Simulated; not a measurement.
**LaSc3B4O12: a single-point run**

Wanted: field gradients for LaSc3B4O12.

Method: DFT, PBE, plane-wave PAW, default files, scalar-relativistic.

**1. The starting structure**

The structure is trigonal, space group R32 (No. 155). The conventional cell has a = 9.624 Å, b = 9.624 Å, c = 8.518 Å, α = 90.00°, β = 90.00°, γ = 120.00°. La (site symmetry 32) has 6 O at 2.39 Å as nearest neighbours. Around Sc (site symmetry 2) lie 6 O at 2.08 to 2.25 Å. B (site symmetry 2) is surrounded by 3 O at 1.38 to 1.39 Å. Around B (site symmetry 32) lie 3 O at 1.39 Å. Around O (site symmetry 1) lie 1 B at 1.38 Å. O (site symmetry 2) is surrounded by 1 B at 1.39 Å.

Structure file:

```
La Sc B O
1.0
     4.81183    2.77811    2.83944
    -4.81183    2.77811    2.83944
     0.00000   -5.55622    2.83944
La Sc B O
1 3 4 12
Direct
  0.00000 0.00000 0.00000
  0.49374 0.00000 0.50626
  0.00000 0.50626 0.49374
  0.50626 0.49374 0.00000
  0.98846 0.01154 0.50000
  0.01154 0.50000 0.98846
  0.50000 0.50000 0.50000
  0.50000 0.98846 0.01154
  0.37644 0.00321 0.17292
  0.99679 0.62356 0.82708
  0.35527 0.50000 0.64473
  0.00321 0.17292 0.37644
  0.82708 0.99679 0.62356
  0.50000 0.13277 0.86723
  0.86723 0.50000 0.13277
  0.50000 0.64473 0.35527
  0.62356 0.82708 0.99679
  0.17292 0.37644 0.00321
  0.13277 0.86723 0.50000
  0.64473 0.35527 0.50000
```

**2. Input and run**

The input, input.yaml:

```yaml
crystal:
  lattice:
    - [4.8118317741, 2.7781123701, 2.8394428795]
    - [-4.8118317741, 2.7781123701, 2.8394428795]
    - [0.0, -5.5562247402, 2.8394428795]
  atoms:
    - { symbol: La, position: [0.0, 0.0, 0.0] }
    - { symbol: Sc, position: [0.493745, 0.0, 0.506255] }
    - { symbol: Sc, position: [0.0, 0.506255, 0.493745] }
    - { symbol: Sc, position: [0.506255, 0.493745, 0.0] }
    - { symbol: B, position: [0.988456, 0.011544, 0.5] }
    - { symbol: B, position: [0.011544, 0.5, 0.988456] }
    - { symbol: B, position: [0.5, 0.5, 0.5] }
    - { symbol: B, position: [0.5, 0.988456, 0.011544] }
    - { symbol: O, position: [0.376438, 0.003206, 0.172923] }
    - { symbol: O, position: [0.996794, 0.623562, 0.827077] }
    - { symbol: O, position: [0.355267, 0.5, 0.644733] }
    - { symbol: O, position: [0.003206, 0.172923, 0.376438] }
    - { symbol: O, position: [0.827077, 0.996794, 0.623562] }
    - { symbol: O, position: [0.5, 0.132774, 0.867226] }
    - { symbol: O, position: [0.867226, 0.5, 0.132774] }
    - { symbol: O, position: [0.5, 0.644733, 0.355267] }
    - { symbol: O, position: [0.623562, 0.827077, 0.996794] }
    - { symbol: O, position: [0.172923, 0.376438, 0.003206] }
    - { symbol: O, position: [0.132774, 0.867226, 0.5] }
    - { symbol: O, position: [0.644733, 0.355267, 0.5] }
kpoints:
  mp_grid: { grid: [4, 4, 4] }
scf:
  occupations: { method: methfessel_paxton, width: 2.0 }
  max_iter: 80
hamiltonian:
  xc: pbe
  pseudopotentials: { kind: paw }
output:
  forces: true
  stress: true
  populations: true
  efg:
    quadrupole_moments_barn: { La: 0.206, Sc: -0.22, B: 0.04059, O: -0.02558 }
    contact_densities: true
```

Started as:

```
> dft run input.yaml --threads 1 --pin off --max-ram 2560MiB --backend cpu --events-out ev --progress --plain --runs-dir out
```

**Question.** How will this run end, and is anything wrong with its input?

The run converged and reported no error, with warnings (gradients without spin orbit). That alone doesn't make the input a sound one.

Look at the input: scf.occupations.method is methfessel_paxton; scf.occupations.width is 2.0. Occupations are smeared over electronvolts, wider than many features of the bands.

To check: set scf.occupations.method to fermi_dirac and scf.occupations.width to 0.02.

Of two timed runs behind this (inputs of 20 atoms), the shorter took 20 s of wall time and the longer 28 s, on one thread of Intel Xeon 6975P-C (Granite Rapids). The hosts were shared, so the times are rough. The program was a development build.
